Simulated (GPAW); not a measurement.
# HfB in GPAW: a series of runs

The runs below take HfB through single point, with PBE.

Everything below comes from runs of GPAW 26.7.0. Logs are shortened: lines on timing, memory, paths and dates and some standing lists are left out, and cuts for length are marked. The log counts tension as positive stress, the text compression.

## (1) The cell of the first run

The cell holds a slab with vacuum, 6 atoms: a = 3.267 Å, b = 3.267 Å, c = 19.620 Å, α = 90.00°, β = 90.00°, γ = 90.00°.

## (2) Single point, PBE (the (1 0 0) slab of HfB, cut from the database cell, not relaxed)

Contents of run.py:

```python
import numpy as np
from ase import Atoms
from ase.dft.bandgap import bandgap
from ase.io import write
from gpaw import GPAW, PW

atoms = Atoms(['Hf', 'B', 'Hf', 'B', 'Hf', 'B'],
              cell=[[3.2668333291, 0, 0.0],
                    [0, 3.2668333291, 0.0],
                    [0.0, 0.0, 19.62]],
              scaled_positions=[[0.0, 0.0, 0.3822629969],
                                [0.5, 0.5, 0.3822629969],
                                [0.5, 0.5, 0.5],
                                [0.0, 0.0, 0.5],
                                [0.0, 0.0, 0.6177370031],
                                [0.5, 0.5, 0.6177370031]],
              pbc=True)
atoms.pbc = (True, True, False)

calc = GPAW(mode=PW(600),
            xc='PBE',
            kpts={'size': (8, 8, 1), 'gamma': True},
            occupations={'name': 'fermi-dirac', 'width': 0.05},
            nbands=43,
            convergence={'density': 1e-05, 'energy': 1e-05},
            maxiter=150,
            poissonsolver={'dipolelayer': 'xy'},
            txt='gpaw.txt')
atoms.calc = calc
energy = atoms.get_potential_energy()
forces = atoms.get_forces()
calc.write('gs.gpw')
write('result.traj', atoms)
print(f'Energy: {energy:.6f} eV')
print('Forces (eV/A):')
print(forces.round(4))
print('Fermi level:', round(calc.get_fermi_level(), 4), 'eV')
print(f'Gap: {bandgap(calc)[0]:.4f} eV, direct: {bandgap(calc, direct=True)[0]:.4f} eV')

v = calc.get_electrostatic_potential().mean(axis=(0, 1))
z = np.arange(len(v)) * atoms.cell[2, 2] / len(v)
ef = calc.get_fermi_level()
np.savetxt('planar.dat', np.c_[z, v], fmt='%.4f')
below, above = np.interp([1.5, atoms.cell[2, 2] - 1.5], z, v) - ef
print(f'Work functions: bottom {below:.4f} eV, top {above:.4f} eV')
print('Dipole moment:', *calc.get_dipole_moment().round(5), 'e A')
```

Potentials or basis: GPAW PAW data sets (gpaw-data 1.2.1), pw.

Launch:

```sh
$ OMP_NUM_THREADS=1 python run.py
```

gpaw.txt:

```text
__  _  _
 | _ |_)|_||  |
 |__||  | ||/\| - 26.7.0

Input parameters:
  mode=PW(ecut=600.0),
  convergence={'density': 1e-05, 'energy': 1e-05},
  kpts=MonkhorstPack(size=(8, 8, 1), gamma=True),
  maxiter=150,
  nbands=43,
  occupations=Occupations(name='fermi-dirac', width=0.05),
  poissonsolver=PoissonSolver(dipolelayer='xy'),
  xc=XC(name='PBE')

Diagonalizing LCAO Hamiltonian
Converting LCAO to pw mode
   .-------.
  /|       |
 * |       |
 | |       |
 | |       |
 | |       |
 | |       |
 | |       |
 | |       |
 | |       |
 | |  B    |
 Hf|       |
 | |       |
 | |  Hf   |
 B |       |
 | |       |
 | |  B    |
 Hf|       |
 | |       |
 | |       |
 | |       |
 | |       |
 | |       |
 | |       |
 | .-------.
 |/       /
 *-------*

Atoms  # Å, Bohr magnetons
|   | symbol |        x |        y |         z |    initial magnetic moments |
|---|--------|----------|----------|-----------|-----------------------------|
| 0 |     Hf | 0.000000 | 0.000000 |  7.500000 | ( 0.0000,  0.0000,  0.0000) |
| 1 |      B | 1.633417 | 1.633417 |  7.500000 | ( 0.0000,  0.0000,  0.0000) |
| 2 |     Hf | 1.633417 | 1.633417 |  9.810000 | ( 0.0000,  0.0000,  0.0000) |
| 3 |      B | 0.000000 | 0.000000 |  9.810000 | ( 0.0000,  0.0000,  0.0000) |
| 4 |     Hf | 0.000000 | 0.000000 | 12.120000 | ( 0.0000,  0.0000,  0.0000) |
| 5 |      B | 1.633417 | 1.633417 | 12.120000 | ( 0.0000,  0.0000,  0.0000) |

Unit cell  # Å
| periodic |        x |        y |         z |   lengths |    angles |
|----------|----------|----------|-----------|-----------|-----------|
|      yes | 3.266833 | 0.000000 |  0.000000 |  3.266833 | 90.000000 |
|      yes | 0.000000 | 3.266833 |  0.000000 |  3.266833 | 90.000000 |
|       no | 0.000000 | 0.000000 | 19.620000 | 19.620000 | 90.000000 |

Number of symmetries: 16
Symmetry operations  # r_c * U_cc + t_c -> r_c
|    | kind |            matrix            |
|----|------|------------------------------|
|  0 |  E   |  1, 0, 0,  0, 1, 0,  0, 0, 1 |
|  1 |  σ   |  1, 0, 0,  0, 1, 0,  0, 0,-1 |
|  2 |  σ   |  1, 0, 0,  0,-1, 0,  0, 0, 1 |
|  3 |  C2  |  1, 0, 0,  0,-1, 0,  0, 0,-1 |
|  4 |  σ   |  0, 1, 0,  1, 0, 0,  0, 0, 1 |
|  5 |  C2  |  0, 1, 0,  1, 0, 0,  0, 0,-1 |
|  6 |  C4  |  0, 1, 0, -1, 0, 0,  0, 0, 1 |
|  7 |  S4  |  0, 1, 0, -1, 0, 0,  0, 0,-1 |
|  8 |  C4  |  0,-1, 0,  1, 0, 0,  0, 0, 1 |
|  9 |  S4  |  0,-1, 0,  1, 0, 0,  0, 0,-1 |
| 10 |  σ   |  0,-1, 0, -1, 0, 0,  0, 0, 1 |
| 11 |  C2  |  0,-1, 0, -1, 0, 0,  0, 0,-1 |
| 12 |  σ   | -1, 0, 0,  0, 1, 0,  0, 0, 1 |
| 13 |  C2  | -1, 0, 0,  0, 1, 0,  0, 0,-1 |
| 14 |  C2  | -1, 0, 0,  0,-1, 0,  0, 0, 1 |
| 15 |  i   | -1, 0, 0,  0,-1, 0,  0, 0,-1 |

BZ-sampling:
  Number of BZ points: 64
  Number of IBZ points: 15

  Monkhorst-Pack size: [8, 8, 1]
  Monkhorst-Pack shift: [0.0625, 0.0625, 0.0]

K-points  # in reciprocal-cell coordinates
|     |                                coordinates |     weight |
|-----|--------------------------------------------|------------|
|   0 | (  0.00000000,   0.00000000,   0.00000000) | 0.01562500 |
|   1 | (  0.12500000,   0.00000000,   0.00000000) | 0.06250000 |
|   2 | (  0.12500000,   0.12500000,   0.00000000) | 0.06250000 |
|   3 | (  0.25000000,   0.00000000,   0.00000000) | 0.06250000 |
|   4 | (  0.25000000,   0.12500000,   0.00000000) | 0.12500000 |
|   5 | (  0.25000000,   0.25000000,   0.00000000) | 0.06250000 |
|   6 | (  0.37500000,   0.00000000,   0.00000000) | 0.06250000 |
|   7 | (  0.37500000,   0.12500000,   0.00000000) | 0.12500000 |
|   8 | (  0.37500000,   0.25000000,   0.00000000) | 0.12500000 |
|   9 | (  0.37500000,   0.37500000,   0.00000000) | 0.06250000 |
| ... |                                            |            |
|  14 | (  0.50000000,   0.50000000,   0.00000000) | 0.01562500 |

Plane wave coefficients: 7063
Cutoff: 600.0 eV

Spin-components: 1 (collinear spins)
Bands:           43
Projectors:      33
Spin-degeneracy: 2
Datatype:        complex128

Parallelization:
  kpt:    1
  domain: 1
  band:   1

Density:
  Valence electrons: 45.0
  Components: 1
  Grid points: [ 20  20 112]
  Charge: 0.0  # |e|

Potential:
  Grid points: [ 20  20 112]

species:
  Hf:
    name:    Hafnium
    Z:       72.0
    valence: 12
    core:    60
    charge:  0.0  # [|e|]
    compensation charges:
      type: gauss
      rc: 0.41  # [Å]
      lmax: 2
    cutoffs:
      filter: 2.36  # [Å]
      core: 4.02  # [Å]
    projectors
    | kind |    occ | energy [eV] | rcut [Å] |
    |------|--------|-------------|----------|
    |   5s |  2.000 |     -66.831 |    1.397 |
    |   6s |  2.000 |      -5.097 |    1.397 |
    |   5p |  6.000 |     -35.599 |    1.307 |
    |   6p |  0.000 |      -1.401 |    1.307 |
    |   5d |  2.000 |      -2.699 |    1.334 |
    |    d |        |      24.513 |    1.334 |

    Using partial waves for Hf as LCAO basis

  B:
    name:    Boron
    Z:       5.0
    valence: 3
    core:    2
    charge:  0.0  # [|e|]
    compensation charges:
      type: gauss
      rc: 0.20  # [Å]
      lmax: 2
    cutoffs:
      filter: 1.14  # [Å]
      core: 1.38  # [Å]
    projectors
    | kind |    occ | energy [eV] | rcut [Å] |
    |------|--------|-------------|----------|
    |   2s |  2.000 |      -9.443 |    0.635 |
    |   2p |  1.000 |      -3.606 |    0.635 |
    |    s |        |      17.768 |    0.635 |
    |    p |        |      23.605 |    0.635 |
    |    d |        |       0.000 |    0.635 |

    Using partial waves for B as LCAO basis

Reference energy: -1231666.814528  # eV

eigensolver:
  PPCG
  Converge bands: occupied
  niter=2

density mixing:
  MSR1-Mixer
  Pratt-step length: 0.05
  Maximum mixing coefficient: 0.75
  Old densities: 10
  SVD Regularization: 0.005
  Good broyden scale: 1.0
  Trust region scale: 1.0
  Backstep threshold: 4.0
  History deletion threshold: 6.0
  Fourier metric: weight=20.0, sigma=0.015

occupation numbers:
  Fermi-Dirac:
    width: 0.0500  # eV

<gpaw.new.pw.poisson.DipoleLayerPWPoissonSolver object>
xc functional:
  name: PBE with 2 nearest neighbor stencil

convergence criteria:
- Maximum integral of absolute [dens]ity change: 1e-05 electrons / valence electron
- Maximum [total energy] change in last 3 cyles: 1e-05 eV / valence electron
- Maximum integral of absolute [eigenst]ate change: 4e-08 eV^2 / valence electron
maximum number of iterations: 150

SCF iterations
|iter     | |      energy | eigst |  dens |
|---------|-|-------------|-------|-------|
|iter:   1| |  -46.856243 | +0.09 |       |
|iter:   2| |  -45.169659 | -1.47 | -0.87 |
|iter:   3| |  -42.219827 | -0.64 | -0.93 |
|iter:   4| |  -41.755847 | -1.34 | -1.37 |
|iter:   5| |  -41.731302 | -2.25 | -1.67 |
|iter:   6| |  -41.726138 | -2.83 | -1.89 |
|iter:   7| |  -41.731864 | -3.41 | -2.27 |
|iter:   8| |  -41.731810 | -4.49 | -2.98 |
|iter:   9| |  -41.731796c| -5.19 | -3.50 |
|iter:  10| |  -41.731792c| -6.10 | -4.05 |
|iter:  11| |  -41.731794c| -6.64 | -4.51 |
|iter:  12| |  -41.731793c| -7.36 | -5.00 |
|iter:  13| |  -41.731793c| -7.70c| -5.73c|

Converged in 13 steps
Energy contributions relative to reference atoms: (reference = -1231666.814528)

Energy contributions:
  Kinetic:          82.033891
  Coulomb:         -72.552128
  Zero:             -1.396347
  External:          0.000000
  Xc:              -49.804447
  Entropy:          -0.025524
  Spinorbit:         0.000000
  ----------------------------
  Free energy:     -41.744555
  Extrapolated:    -41.731793

dipole moment: (-28.692651, -28.692651, -0.000246)  # |e|*Ang

Fermi level: 0.912
Eigenvalues  # (at kpt = [0.000, 0.000, 0.000])
| band index |      eig [eV] | occ [0-2] |
|------------|---------------|-----------|
|          0 |       -59.488 |     2.000 |
|        ... |               |           |
|         12 |        -8.140 |     2.000 |
|         13 |        -6.768 |     2.000 |
|         14 |        -5.931 |     2.000 |
|         15 |        -0.517 |     2.000 |
|         16 |        -0.452 |     2.000 |
|         17 |        -0.061 |     2.000 |
[... 8 lines left out ...]
|         26 |         4.207 |     0.000 |
|         27 |         4.207 |     0.000 |
|        ... |               |           |
|         42 |         9.620 |     0.000 |

No gap
No difference between direct/indirect transitions
vacuum-level: 5.525  # V
Workfunctions: 4.613, 4.613 eV (top, bottom)

Forces  # eV/Ang
|        x |        y |        z |
|----------|----------|----------|
| -0.00000 |  0.00000 | -1.04294 |  # Hf   0
| -0.00000 | -0.00000 | -0.82144 |  # B    1
|  0.00000 |  0.00000 |  0.00000 |  # Hf   2
| -0.00000 | -0.00000 |  0.00000 |  # B    3
| -0.00000 | -0.00000 |  1.04294 |  # Hf   4
| -0.00000 | -0.00000 |  0.82144 |  # B    5

# Writing to gs.gpw (mode='')
```

stdout:

```text
Energy: -41.731793 eV
Forces (eV/A):
[[-0.      0.     -1.0429]
 [-0.     -0.     -0.8214]
 [ 0.      0.      0.    ]
 [-0.     -0.      0.    ]
 [-0.     -0.      1.0429]
 [-0.     -0.      0.8214]]
Fermi level: 0.9119 eV
Gap: 0.0000 eV, direct: 0.0000 eV
Work functions: bottom 4.6128 eV, top 4.6128 eV
Dipole moment: -28.69265 -28.69265 -0.00025 e A
```

Wall time 2.8 min (1 thread of Intel Xeon at 2.50GHz (Skylake/Cascade Lake), shared host); peak memory 0.31 GiB.

Results:

* Free energy: -41.7446 eV
* Largest force: 1.043 eV/Å
* Band gap on the k mesh: none (metal or under the smearing width)
* Dipole across the slab: 0.00 e·Å
* Work function of the upper face: 4.61 eV
* Work function of the lower face: 4.61 eV

Forces in eV/Å, atoms in the order of the input:
```
Hf   0.000  0.000 -1.043
B    0.000  0.000 -0.821
Hf   0.000  0.000  0.000
B    0.000  0.000  0.000
Hf   0.000  0.000  1.043
B    0.000  0.000  0.821
```

## (3) Single point, PBE (the (1 0 0) slab of HfB, cut from the database cell, not relaxed)

run.py: that of step 2 with these lines changed.

```diff
@@ -6,12 +6,14 @@
 
-atoms = Atoms(['Hf', 'B', 'Hf', 'B', 'Hf', 'B'],
+atoms = Atoms(['Hf', 'B', 'Hf', 'B', 'Hf', 'B', 'Hf', 'B'],
               cell=[[3.2668333291, 0, 0.0],
                     [0, 3.2668333291, 0.0],
-                    [0.0, 0.0, 19.62]],
-              scaled_positions=[[0.0, 0.0, 0.3822629969],
-                                [0.5, 0.5, 0.3822629969],
-                                [0.5, 0.5, 0.5],
-                                [0.0, 0.0, 0.5],
-                                [0.0, 0.0, 0.6177370031],
-                                [0.5, 0.5, 0.6177370031]],
+                    [0.0, 0.0, 21.93]],
+              scaled_positions=[[0.0, 0.0, 0.341997264],
+                                [0.5, 0.5, 0.341997264],
+                                [0.5, 0.5, 0.4473324213],
+                                [0.0, 0.0, 0.4473324213],
+                                [0.0, 0.0, 0.5526675787],
+                                [0.5, 0.5, 0.5526675787],
+                                [0.5, 0.5, 0.658002736],
+                                [0.0, 0.0, 0.658002736]],
               pbc=True)
@@ -23,3 +25,3 @@
             occupations={'name': 'fermi-dirac', 'width': 0.05},
-            nbands=43,
+            nbands=56,
             convergence={'density': 1e-05, 'energy': 1e-05},
```

Potentials or basis: GPAW PAW data sets (gpaw-data 1.2.1), pw.

Launch:

```sh
$ OMP_NUM_THREADS=1 python run.py
```

Run time: 6.1 min. Hardware: 1 thread of Intel Xeon at 2.50GHz (Skylake/Cascade Lake), shared host; peak memory 0.37 GiB.

Results (log left out):

* Free energy: -56.3966 eV
* Largest force: 1.381 eV/Å
* Band gap on the k mesh: none (metal or under the smearing width)
* Dipole across the slab: 0.00 e·Å
* Work function of the upper face: 4.37 eV
* Work function of the lower face: 4.38 eV

Forces in eV/Å, atoms in the order of the input:
```
Hf   0.000  0.000 -1.381
B    0.000  0.000 -0.467
Hf   0.000  0.000 -0.218
B    0.000  0.000  0.028
Hf   0.000  0.000  0.218
B    0.000  0.000 -0.028
Hf   0.000  0.000  1.380
B    0.000  0.000  0.467
```

Levels at points of the mesh, in eV from the Fermi level:
| k point | band 28 | band 29 | band 30 | band 31 | band 32 | band 33 |
| --- | --- | --- | --- | --- | --- | --- |
| (0.00, 0.00, 0.00) | 1.62 | 1.62 | 1.64 | 1.79 | 1.79 | 2.03 |
| (0.50, 0.00, 0.00) | -1.24 | -1.22 | -1.22 | -1.00 | -1.00 | 3.15 |
| (0.50, 0.50, 0.00) | -0.41 | 0.73 | 0.73 | 0.84 | 0.84 | 1.68 |

## (4) Single point, PBE (the (1 0 0) slab of HfB, cut from the database cell, not relaxed)

run.py: that of step 3 with these lines changed.

```diff
@@ -6,14 +6,16 @@
 
-atoms = Atoms(['Hf', 'B', 'Hf', 'B', 'Hf', 'B', 'Hf', 'B'],
+atoms = Atoms(['Hf', 'B', 'Hf', 'B', 'Hf', 'B', 'Hf', 'B', 'Hf', 'B'],
               cell=[[3.2668333291, 0, 0.0],
                     [0, 3.2668333291, 0.0],
-                    [0.0, 0.0, 21.93]],
-              scaled_positions=[[0.0, 0.0, 0.341997264],
-                                [0.5, 0.5, 0.341997264],
-                                [0.5, 0.5, 0.4473324213],
-                                [0.0, 0.0, 0.4473324213],
-                                [0.0, 0.0, 0.5526675787],
-                                [0.5, 0.5, 0.5526675787],
-                                [0.5, 0.5, 0.658002736],
-                                [0.0, 0.0, 0.658002736]],
+                    [0.0, 0.0, 24.24]],
+              scaled_positions=[[0.0, 0.0, 0.3094059406],
+                                [0.5, 0.5, 0.3094059406],
+                                [0.5, 0.5, 0.4047029703],
+                                [0.0, 0.0, 0.4047029703],
+                                [0.0, 0.0, 0.5],
+                                [0.5, 0.5, 0.5],
+                                [0.5, 0.5, 0.5952970297],
+                                [0.0, 0.0, 0.5952970297],
+                                [0.0, 0.0, 0.6905940594],
+                                [0.5, 0.5, 0.6905940594]],
               pbc=True)
@@ -25,3 +27,3 @@
             occupations={'name': 'fermi-dirac', 'width': 0.05},
-            nbands=56,
+            nbands=69,
             convergence={'density': 1e-05, 'energy': 1e-05},
```

Launch:

```sh
$ OMP_NUM_THREADS=1 python run.py
```

Wall time 7.1 min (1 thread of Intel Xeon at 2.50GHz (Skylake/Cascade Lake), shared host); peak memory 0.43 GiB.

It converged, with:

```yaml
Free_energy: -71.1540 eV
Largest_force: 1.242 eV/Å
Band_gap_on_the_k_mesh: none (metal or under the smearing width)
Dipole_across_the_slab: 0.00 e·Å
Work_function_of_the_upper_face: 4.26 eV
Work_function_of_the_lower_face: 4.26 eV
```

Forces in eV/Å, atoms in the order of the input:
```
Hf   0.000  0.000 -1.242
B    0.000  0.000 -0.523
Hf   0.000  0.000 -0.487
B    0.000  0.000  0.177
Hf   0.000  0.000  0.000
B    0.000  0.000  0.000
Hf   0.000  0.000  0.487
B    0.000  0.000 -0.177
Hf   0.000  0.000  1.242
B    0.000  0.000  0.523
```

Levels at points of the mesh, in eV from the Fermi level:
```
           k point  band 36  band 37  band 38  band 39  band 40  band 41
(0.00, 0.00, 0.00)     1.52     1.65     1.65     1.74     1.82     1.82
(0.50, 0.00, 0.00)    -1.25    -1.23    -1.21    -1.09    -0.99     3.03
(0.50, 0.50, 0.00)     0.68     0.68     0.69     0.73     0.73     1.10
```

Spin-orbit coupling is left out, which matters for the levels of Hf.
